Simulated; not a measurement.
# Relaxation of LiPt

Theory: DFT PBEsol, scalar-relativistic, plane waves, PAW. (420 eV cutoff, 8×6×6 k-mesh, Gaussian smearing of 0.10 eV, no spin polarisation)

What was changed: 0 of 4 Li sites taken by K, cell and atoms relaxed.

Spin–orbit coupling is left out, which can shift energies with elements as heavy as these.

Command:

```bash
dft run input.yaml --threads 1 --pin off --max-ram 2560MiB --backend cpu --events-out ev --progress --plain --runs-dir out
```

Input:

```yaml
crystal:
  lattice:
    - [0.0, 0.0, -4.2063500026]
    - [2.7195975642, -4.7104811574, 0.0]
    - [-5.4391951285, 1.0e-10, 0.0]
  atoms:
    - { symbol: Li, position: [0.5, 0.0, 0.0] }
    - { symbol: Li, position: [0.5, 0.5, 0.0] }
    - { symbol: Li, position: [0.5, 0.0, 0.5] }
    - { symbol: Li, position: [0.5, 0.5, 0.5] }
    - { symbol: Pt, position: [0.0, 0.3333333333, 0.1666666667] }
    - { symbol: Pt, position: [0.0, 0.8333333333, 0.1666666667] }
    - { symbol: Pt, position: [0.0, 0.3333333333, 0.6666666667] }
    - { symbol: Pt, position: [0.0, 0.8333333333, 0.6666666667] }
basis:
  ecutwfc: 420
kpoints:
  mp_grid: { grid: [8, 6, 6] }
hamiltonian:
  xc: pbesol
scf:
  occupations: { method: gaussian, width: 0.1 }
output:
  forces: true
  stress: true
  eigenvalues: true
relax:
  adjacent_minimum: "off"
  f_tol: 0.015
  max_steps: 60
  cell: { stress_tol: 0.15 }
```

F is the free energy. Steps run on the plane waves of an earlier cell, but the last one, and at times one on the way, on a freshly chosen basis, so a repeated geometry can differ a little in energy.

Steps:

```tsv
step	F − F(1) (eV)	largest force component (eV/Å)	V (Å³/atom)	P (GPa)
1	0.0000	0.000	13.471	-0.34
2	-0.0011	0.000	13.421	0.98
3	-0.0045	0.000	13.490	-0.04
4	-0.0045	0.000	13.490	-0.04
```

Relaxed structure:

```
CELL_PARAMETERS angstrom
0.00000 0.00000 -4.23567
2.71204 -4.69740 0.00000
-5.42409 0.00000 0.00000
ATOMIC_POSITIONS crystal
Li 0.50000 0.00000 0.00000
Li 0.50000 0.50000 0.00000
Li 0.50000 0.00000 0.50000
Li 0.50000 0.50000 0.50000
Pt 0.00000 0.33333 0.16667
Pt 0.00000 0.83333 0.16667
Pt 0.00000 0.33333 0.66667
Pt 0.00000 0.83333 0.66667
```

The structure is hexagonal, space group P-6m2 (No. 187). Conventional cell: a = 2.712 Å, b = 2.712 Å, c = 4.236 Å, α = 90.00°, β = 90.00°, γ = 120.00°. Around Li (site symmetry -6m2) lie 6 Pt at 2.63 Å and 6 Li at 2.71 Å. Pt (site symmetry -6m2) has 6 Li at 2.63 Å and 6 Pt at 2.71 Å as nearest neighbours.

The run converged. It took 64 s on 1 thread of Arm Neoverse V2, on a shared host, peak memory 0.42 GiB.